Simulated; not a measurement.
**LiScS2: pressure against volume**

LiScS2, R-3m, a = 3.694 Å, c = 18.262 Å. The structure is a Materials Project entry; whether it is the stable form wasn't checked. The program: PBE, PAW, 420 eV, Γ-centred 9×9×9 mesh on 4 atoms, Gaussian smearing 0.02 eV; no spin polarisation. Shape and atoms are relaxed at each volume; pressure is positive in compression.

```tsv
V (Å³/atom)	P (GPa)
15.829	?
16.369	6.31
16.908	3.84
17.448	1.76
17.987	0.00
18.527	-1.50
19.067	-2.77
19.786	-4.17
```

Question: Take V0 = 17.987 Å³/atom, fit the third-order Birch–Murnaghan form to the other rows, and predict the missing pressure.

Answer: With the Eulerian strain f = ½[(V0/V)^(2/3) − 1] and y = P/[3f(1 + 2f)^(5/2)], the form is the line y = B0 + 1.5 B0 (B0′ − 4) f. Rows (f, y): 0.03243, 55.4; 0.02105, 54.9; 0.01024, 54.5; -0.00976, 53.8; -0.01906, 53.4; -0.03079, 52.9. Means f = 0.0006850, y = 54.150; Σ(Δf)² = 0.003003, ΣΔfΔy = 0.1161; the slope is their ratio. y = 54.12 + 38.66 f GPa, so B0 = 54.1 GPa and B0′ = 4 + 2 × (38.66)/(3 × 54.12) = 4.48. At V = 15.829, f = 0.04447, y = 55.84 and P = 9.22 GPa. The run gave 9.23 GPa, so the fit is 0.01 GPa too low, a small miss on the scale of the series.

Wall-clock times with 4 atoms in the input, where recorded: PBE fixed-volume relaxation (7 runs), 14 to 18 s each; PBE cell relaxation, 21 s. They ran on one thread of Intel Xeon 6975P-C (Granite Rapids). The times give a sense of scale, and aren't a controlled comparison. The hosts were shared, and the program was a development build.
